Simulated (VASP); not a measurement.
**MgTe: relaxation of cell and atoms with PBE**

The system is MgTe.

```
Te Mg
1.0
     4.52000    0.00000    0.00000
    -2.26000    3.91443    0.00000
     0.00000    0.00000    7.33000
Te Mg
2 2
Cartesian
  2.2600 1.3048 6.4870
  0.0000 2.6096 2.8220
  2.2600 1.3048 3.6650
  0.0000 2.6096 0.0000
```

- Program: VASP 6.6.1
- Task: relaxation of cell and atoms
- Functional: PBE
- Potentials or basis: VASP PAW PBE potentials, release 64 (Te, Mg)
- Cutoff: 600 eV
- k mesh: 7 × 7 × 4
- Occupations: fermi-dirac, width 0.05 eV
- Spin: no spin polarisation
- Further INCAR settings: ALGO = Normal; EDIFF = 1e-06; IBRION = 2; EDIFFG = -0.02; NSW = 40; ISIF = 3

| Quantity | Value |
| --- | --- |
| Relaxed volume | 34.49 Å³/atom |
| Relaxed cell | a = 4.608 Å, b = 4.608 Å, c = 7.501 Å, α = 90.00°, β = 90.00°, γ = 120.00° |
| Space group after relaxing (to 0.05 Å) | P6_3mc (No. 186) |
| Energy gained by relaxing | 17.8 meV/atom |
| Ionic steps | 7 |
| Pressure after relaxing | 0.0 GPa |
| Largest force after relaxing | 0.008 eV/Å |
| Band gap on the k mesh | 2.36 eV, direct |

Forces in eV/Å, atoms in the order of the input:
```
Te   0.000  0.000  0.008
Te   0.000  0.000  0.008
Mg   0.000  0.000 -0.008
Mg   0.000  0.000 -0.008
```

The path:
| step | energy change (eV) | largest force (eV/Å) | pressure (GPa) | volume (Å³) |
| --- | --- | --- | --- | --- |
| 1 | 0.0000 | 0.2351 | 2.40 | 129.69 |
| 2 | -0.0666 | 0.0600 | -0.29 | 139.02 |
| 3 | -0.0675 | 0.0760 | -0.04 | 137.99 |
| 4 | -0.0686 | 0.0546 | -0.01 | 137.87 |
| 5 | -0.0699 | 0.0135 | 0.08 | 137.53 |
| 6 | -0.0706 | 0.0116 | 0.05 | 137.65 |
| 7 | -0.0713 | 0.0082 | -0.04 | 137.96 |

Final structure:
```
Te Mg
1.0
     4.60832    0.00000    0.00000
    -2.30416    3.99092    0.00000
     0.00000    0.00000    7.50135
Te Mg
2 2
Direct
  0.66667 0.33333 0.88054
  0.33333 0.66667 0.38054
  0.66667 0.33333 0.50446
  0.33333 0.66667 0.00446
```

Levels at points of the mesh, in eV from the valence-band top:
```
           k point  band 6  band 7  band 8  band 9  band 10  band 11
(0.00, 0.00, 0.00)    0.00    0.00    0.00    2.36     2.93     5.25
(0.00, 0.00, 0.50)   -0.25   -0.25   -0.25    3.38     3.38     5.51
```

It took 2.6 min on 1 thread of Intel(R) Xeon(R) Platinum 8259CL CPU @ 2.50GHz (Skylake/Cascade Lake), with other jobs on the host, peak memory 0.3 GiB.

Caveat: spin-orbit coupling is left out, which moves the levels of the heavy elements. PBE gaps usually lie below the measured ones, often by a third to a half.
